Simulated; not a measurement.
# Calculated gradients around a point defect for CdS with Se replacing S

Defect: Se replacing S, neutral cell, 54 atoms; a supercell of CdS (zinc blende type, F-43m) built from an entry of the Crystallography Open Database (COD), with all atoms left at the host's positions.

```
Cd Se S
1.0
     0.00000    8.74950    8.74950
     8.74950    0.00000    8.74950
     8.74950    8.74950    0.00000
Cd Se S
27 1 26
Direct
  0.00000 0.00000 0.00000
  0.00000 0.00000 0.33333
  0.00000 0.00000 0.66667
  0.00000 0.33333 0.00000
  0.00000 0.33333 0.33333
  0.00000 0.33333 0.66667
  0.00000 0.66667 0.00000
  0.00000 0.66667 0.33333
  0.00000 0.66667 0.66667
  0.33333 0.00000 0.00000
  0.33333 0.00000 0.33333
  0.33333 0.00000 0.66667
  0.33333 0.33333 0.00000
  0.33333 0.33333 0.33333
  0.33333 0.33333 0.66667
  0.33333 0.66667 0.00000
  0.33333 0.66667 0.33333
  0.33333 0.66667 0.66667
  0.66667 0.00000 0.00000
  0.66667 0.00000 0.33333
  0.66667 0.00000 0.66667
  0.66667 0.33333 0.00000
  0.66667 0.33333 0.33333
  0.66667 0.33333 0.66667
  0.66667 0.66667 0.00000
  0.66667 0.66667 0.33333
  0.66667 0.66667 0.66667
  0.08333 0.08333 0.08333
  0.08333 0.08333 0.41667
  0.08333 0.08333 0.75000
  0.08333 0.41667 0.08333
  0.08333 0.41667 0.41667
  0.08333 0.41667 0.75000
  0.08333 0.75000 0.08333
  0.08333 0.75000 0.41667
  0.08333 0.75000 0.75000
  0.41667 0.08333 0.08333
  0.41667 0.08333 0.41667
  0.41667 0.08333 0.75000
  0.41667 0.41667 0.08333
  0.41667 0.41667 0.41667
  0.41667 0.41667 0.75000
  0.41667 0.75000 0.08333
  0.41667 0.75000 0.41667
  0.41667 0.75000 0.75000
  0.75000 0.08333 0.08333
  0.75000 0.08333 0.41667
  0.75000 0.08333 0.75000
  0.75000 0.41667 0.08333
  0.75000 0.41667 0.41667
  0.75000 0.41667 0.75000
  0.75000 0.75000 0.08333
  0.75000 0.75000 0.41667
  0.75000 0.75000 0.75000
```

Sites (sets of like atoms) are named by element and the number of their first atom in this list.

The defect sits at fractional position (0.0833, 0.0833, 0.0833).

Level of theory: DFT, PBE, plane waves and PAW, scalar-relativistic, 420 eV cutoff, Γ-centred 2×2×2 k-points, Fermi–Dirac smearing 0.01 eV.

C_Q = eQV_zz/h, which is 24.18 MHz for Q = 1 b and V_zz = 10²¹ V/m²; η = (V_xx − V_yy)/V_zz.

Moments used: Q(33S) = -69.40 mb. A dash for C_Q marks nuclei without such a moment.

Question: What gradients do the nuclei at and around the defect feel?

Answer: The run is not spin-polarised.

```
site  atoms alike  distance (Å)  V_zz (10²¹ V/m²)     η  C_Q (MHz)
  Se            1          0.00              0.00     –          –
 Cd1            4          2.53             -1.39  0.00          –
 S29           12          4.12             -0.13  0.14      0.214
 Cd5           12          4.84            -0.008  0.90          –
 S42            6          5.83            -0.005  0.95      0.008
 Cd3            6          6.36            -0.034  0.43          –
 S32            4          7.14            <0.005     –         ≈0
Cd14            1          7.58              0.00     –          –
```

The nearest sites are listed, then the nearest (where missing) and the farthest of each element: 8 of 10 sites, with |V_zz| up to 0.005 on the others.

In the pure host every site is cubic and has no gradient, so all of these come from the defect and its images; values under about 0.05 can also be numerical noise.

The impurity has 4 Cd at 2.53 Å.

The defect repeats with the cell of 54 atoms, so it feels its images. Cd3, S32 and Cd14 lie about as near to a second image as to the first, so V_zz and η there (zeros too) aren't those beside a lone defect. Without spin–orbit coupling (the program notes it for Cd) the gradients can shift by some per cent, and by up to a factor of two as the program warns. The neighbours have not yet relaxed around the defect (largest force 0.67 eV/Å), and relaxing can change the values around it severalfold.

Run time: a run of the calculation behind this (54 atoms in its input) needed 62 s of wall time on 4 threads of Arm Neoverse V2, with a peak memory of 6.7 GiB. The command was `dft run input.yaml --threads 4 --pin off --max-ram 8192MiB --backend cpu --events-out ev --progress --plain --runs-dir out`. The machine was shared, so the time is rough. The program was a development build.
